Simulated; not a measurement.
## AlGaAs2: computed properties

Theory: DFT r2SCAN, scalar-relativistic, plane waves, PAW.

Cutoff 500 eV; k points 12×12×12 on the computed 4-atom cell (Γ-centred); Gaussian smearing, width 0.02 eV; no spin polarisation.

The structure is relaxed at this level of theory with its symmetry kept. Whether it is the stable form of this composition wasn't checked.

It takes space group R3m (No. 160, trigonal). Conventional cell: a = 4.012 Å, b = 4.012 Å, c = 19.651 Å, α = 90.00°, β = 90.00°, γ = 120.00°. Al (site symmetry 3m) has 4 As at 2.45 to 2.46 Å as nearest neighbours. Around Ga (site symmetry 3m) lie 4 As at 2.46 Å. As (site symmetry 3m) has 3 Ga at 2.46 Å and 1 Al at 2.46 Å as nearest neighbours. As (site symmetry 3m) has 3 Al at 2.45 Å and 1 Ga at 2.46 Å as nearest neighbours.

- Volume per atom: 154.0 bohr³
- Formation energy from the elements' standard states (uncorrected): -0.536 eV/atom
- Generalised Kohn–Sham band gap: 1.34 eV, direct at Γ
- Löwdin character of the top 1 eV of the valence band: As 4p 78 %, Ga 4p 12 %, Al 3p 8 %
- Löwdin character of the lowest 1 eV of the conduction band: Al 3p 19 %, Ga 4s 19 %, Ga 4p 19 %, As 4p 17 %, As 4s 15 %, unprojected 10 %
- Electron masses at the edge by Cartesian direction of the computed cell, whose vectors are (2.006, 1.158, 6.550), (-2.006, 1.158, 6.550), (0.000, -2.316, 6.550) Å (m_e; degenerate bands sorted by energy; no spin-orbit coupling): x: 0.078; y: 0.078; z: 0.13
- Hole masses at the edge by Cartesian direction of the computed cell, whose vectors are (2.006, 1.158, 6.550), (-2.006, 1.158, 6.550), (0.000, -2.316, 6.550) Å (m_e; degenerate bands sorted by energy; no spin-orbit coupling): x: 0.58, 0.091, 0.24; y: 0.56, 0.092, 0.23; z: 1.0, 1.0, 0.073
- Bader charges (e): Al (1 in the cell) 2.08, Ga (1 in the cell) 0.77, As (1 in the cell) -1.09, As (1 in the cell) -1.76

Run times: 5 of the runs behind this took 4.1 s to 3.1 min of wall time each (median 46 s), on one thread of Intel Xeon 6975P-C (Granite Rapids), where recorded. Among them: r2SCAN single point, 3.1 min. Launch command of the longest: `dft run input.yaml --threads 1 --pin off --max-ram 2560MiB --backend cpu --events-out ev --progress --plain --runs-dir out`. Some hosts were shared with other jobs. The program was a development build.
